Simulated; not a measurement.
Superlattices of relaxed bulk Ag (Fm-3m, 17.83 Å³/atom, gap on the mesh 0.00 eV) and Pd in the same structure; m/n counts planes of the exchanged element, first for Ag. Cell and atoms are relaxed, and the formation energy counts from both relaxed end members.

Level of theory: DFT PBE, scalar-relativistic, plane waves, PAW.

Cutoff 420 eV, Gaussian smearing of 0.10 eV, energies at zero smearing, symmetry of each start kept, no spin polarisation.

```
          start atoms k mesh formation energy (meV/atom) volume (Å³/atom)
4/4 along [001]      8   12×12×4                         -9.7             16.50
1/5 along [110]      6   12×10×4                         -5.9             15.69
3/3 along [001]      6   12×12×4                        -19.3             16.48
1/2 along [110]      3  14×14×14                        -16.0             16.09
```

Zero in every row: gap on the mesh (eV).

Small energy differences in metals hang on the k mesh (about 10 mJ/m² or 1 to 2 meV/atom on the mesh of the relaxation).

Cost: 4 runs of about 11 core-minutes in all, on Intel Xeon Platinum 8488C (Sapphire Rapids) (shared hosts).